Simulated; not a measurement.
# Na3AgO2, one structure, two calculations

Cell: an entry of the Crystallography Open Database (COD), ions relaxed with PBE at fixed cell.

```xyz
12
Lattice="-2.7315 5.4630 2.9630 2.7315 -5.4630 2.9630 2.7315 5.4630 -2.9630" Properties=species:S:1:pos:R:3 pbc="T T T"
Na    2.7315    0.0000    1.4815
Na    0.0000    5.4630    1.4815
Na    0.0000    2.6158    1.4815
Na    2.7315    2.8472   -1.4815
Na    2.7315    2.8472    1.4815
Na    0.0000    2.6158    4.4445
Ag    0.0000    0.0000    0.0000
Ag    0.0000    0.0000    2.9630
O     1.4969    1.4784    0.0000
O     1.2346    3.9846    2.9630
O     1.4969   -1.4784    2.9630
O     1.2346    6.9414    0.0000
```

Atom numbers follow the list; atoms alike are taken as one site, whose name carries the number of the first.

First run. Level of theory: DFT, PBE, plane waves and PAW, scalar-relativistic, 420 eV cutoff, Γ-centred 6×6×6 k-points, Fermi–Dirac smearing 0.02 eV.

| site | atom | V_zz (10²¹ V/m²) | η |
| --- | --- | --- | --- |
| Na1 | 1 | 0.16 | 0.65 |
| Na3 | 3 | 0.46 | 0.94 |
| Ag | 7 | -17.65 | 0.67 |
| O | 9 | 7.48 | 0.07 |

Second run. The same atoms and settings, except that spin–orbit coupling is included (fully relativistic PAW files).

(1) Given the first result, estimate the second.

## Answers

(1) 

```
site  atom    V_zz     η  change of V_zz
 Na1     1    0.16  0.63            0.00
 Na3     3    0.46  0.93            0.00
  Ag     7  -17.46  0.68           +0.19
   O     9    7.49  0.07           +0.01
```

The largest change of V_zz is on Ag, from -17.65 to -17.46. In per cent, |V_zz| changes by -1 on Ag, 0 on O (all sites that start above 0.5).

Run times: of two timed runs behind this (inputs of 12 atoms), the shorter needed 94 s of wall time and the longer 6.1 min, on one thread of Arm Neoverse V1. Launch command: `dft run input.yaml --threads 1 --pin off --max-ram 3072MiB --backend cpu --events-out ev --progress --plain --runs-dir out`. The hosts were shared with other jobs. The program was a development build.
